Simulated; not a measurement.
Space group Fm-3m (No. 225). a = 6.477 Å, b = 6.477 Å, c = 6.477 Å, α = 90.00°, β = 90.00°, γ = 90.00°
```
atom site symmetry x y z
  In    8c      -43m  0.2500  0.7500  0.7500
  Pt    4a m-3m  0.0000  0.0000  0.0000
```

Equation of state of this In₂Pt structure (not necessarily the ground state), with shape and atoms relaxed at each volume where symmetry leaves them free. It has no gap at any of these volumes. Level of theory: DFT PBE, scalar-relativistic, plane waves, PAW.

Plane waves to 420 eV, a k mesh through Γ of 12×12×12 on the computed 3-atom cell and Gaussian smearing (0.10 eV); no spin polarisation.

```
V (Å³/atom) E − E(largest V) (meV/atom) P (GPa)
     19.924                        69.43    16.41
     20.603                        11.45    11.08
     21.283                       -25.96     6.66
     21.962                       -46.25     3.00
     22.641                       -52.31    -0.02
     23.320                       -46.67    -2.49
     24.000                       -31.59    -4.48
     24.905                         0.00    -6.55
```

Problem. Fit a third-order Birch–Murnaghan equation to E(V).

Solution. V0 = 22.64 Å³/atom, B0 = 91 GPa, B0' = 5.6.

Spin-orbit coupling is left out, which matters for the bands of heavy elements.

Wall times with 3 atoms in the input, where recorded: PBE single point (7 runs), 4.7 to 6.7 s each; PBE cell relaxation, 37 s. They ran on one thread of Arm Neoverse V2. Launch command: `dft run input.yaml --threads 1 --pin off --max-ram 2560MiB --backend cpu --events-out ev --progress --plain --runs-dir out`. This isn't a like-for-like benchmark. The hosts were shared, and the program was a development build.
